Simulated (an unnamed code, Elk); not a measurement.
## unnamed-code LAPW against Elk on TiAl

```
CELL_PARAMETERS angstrom
2.83730 0.00000 0.00000
0.00000 2.83730 0.00000
0.00000 0.00000 4.05910
ATOMIC_POSITIONS crystal
Ti 0.00000 0.00000 0.00000
Al 0.50000 0.50000 0.50000
```

Atoms are numbered in the order listed.

The cell is COD entry 1532769, as deposited and not checked against the literature; nothing was relaxed.

Spin polarisation is left out, and whether a magnetic state lies lower isn't shown here.

All numbers are computed: DFT, PBE, all-electron LAPW, scalar-relativistic (unnamed code); DFT, PBE, all-electron APW+lo, Dirac cores, scalar-relativistic bands (Elk 11.2.3 with local patches).

For LAPW: a Γ-centred 12×12×8 k mesh, Fermi–Dirac smearing of 0.05 eV, basis error target 1 meV/atom, no spin polarisation. Elk uses a Γ-centred 12×12×8 k mesh, Fermi–Dirac smearing of 0.0544 eV, R·Kmax = 8 on the mean sphere radius, lmax = 10; local orbitals for empty d or f shells were added to the species files.

Levels are in eV from the Fermi level of each run, named by the unnamed code's filling and matched by band index.

| quantity | unnamed code | Elk | difference |
| --- | --- | --- | --- |
| third level below zero at Z (0.000, 0.000, 0.500) | -7.503 | -7.507 | -0.004 |
| highest filled level at Z (0.000, 0.000, 0.500) | -0.659 | -0.656 | +0.003 |
| lowest empty level at Z (0.000, 0.000, 0.500) | 0.685 | 0.678 | -0.007 |
| third empty level at Z (0.000, 0.000, 0.500) | 1.765 | 1.761 | -0.004 |
| third level below zero at A (0.500, 0.500, 0.500) | -2.487 | -2.488 | -0.001 |
| highest filled level at A (0.500, 0.500, 0.500) | -2.255 | -2.259 | -0.004 |
| lowest empty level at A (0.500, 0.500, 0.500) | 1.694 | 1.698 | +0.004 |
| third empty level at A (0.500, 0.500, 0.500) | 2.723 | 2.719 | -0.004 |
| third level below zero at Γ (0.000, 0.000, 0.000) | -1.823 | -1.829 | -0.006 |
| highest filled level at Γ (0.000, 0.000, 0.000) | -0.288 | -0.292 | -0.004 |
| lowest empty level at Γ (0.000, 0.000, 0.000) | 2.129 | 2.128 | -0.001 |

**Question.** How closely do the listed levels (all under 8 eV) agree, and where least?

**Answer.** On average within 4 meV; the largest difference is 7 meV, for the lowest empty level at Z (0.000, 0.000, 0.500). Mesh, smearing or basis can differ between the runs, so the differences give a measure of numerical error and don't rank the programs.

Wall-clock times with 2 atoms in the input: unnamed code, 16 s on one thread (processor not recorded). Some hosts were shared, so the times are rough. The unnamed code was a development build.
